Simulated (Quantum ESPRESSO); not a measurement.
## TlS under changes of volume

One of the cells (23.243 Å³/atom); the others are scaled copies at fixed shape and fractional positions:

```
Tl S
1.0
     3.59564    0.00000    0.00000
     0.00000    3.59564    0.00000
     0.00000    0.00000    3.59564
Tl S
1 1
Direct
  0.50000 0.50000 0.50000
  0.00000 0.00000 0.00000
```

The cell comes from a database or a generator and needn't be the stable form of this composition.

```yaml
Program: Quantum ESPRESSO 7.5
Functional: PBE
Potentials_or_basis: SSSP 1.3 efficiency PBE
Cutoff: 748 eV
Density_cutoff: 5987 eV
k_mesh: 7 × 7 × 7
Occupations: fermi-dirac, width 0.05 eV
Spin: no spin polarisation
```

| volume (Å³/atom) | energy over the lowest point (meV/atom) | pressure (GPa) |
| --- | --- | --- |
| 21.849 | 15.29 | 3.3 |
| 22.314 | 6.92 | 2.0 |
| 22.778 | ? | ? |
| 23.243 | 0.00 | 0.0 |
| 23.708 | 0.73 | -0.9 |
| 24.173 | 3.76 | -1.6 |
| 24.638 | 8.94 | -2.3 |

Q: What does the run at 22.778 Å³/atom give?

A: Energy over the lowest point 1.99 meV/atom; pressure 1.0 GPa.

Worked out: A Birch-Murnaghan fit of order 3 (a polynomial in V^(-2/3)) to the other rows has its minimum at 23.34 Å³/atom with B0 = V·E''(V) = 45 GPa and B' = 5.1. It gives 1.96 meV/atom at 22.778 Å³/atom, against the run's 1.99, and -dE/dV = 1.2 GPa, against 1.0.

Energies are extrapolated to zero smearing.

Run times: 7 timed runs behind this (PBE single point; inputs of 2 atoms) needed 33 to 42 s of wall time each (median 40 s), on one thread of AMD EPYC 7571. Launch command: `OMP_NUM_THREADS=1 pw.x -in pw.in > pw.out`. The hosts were shared, so the times are rough.
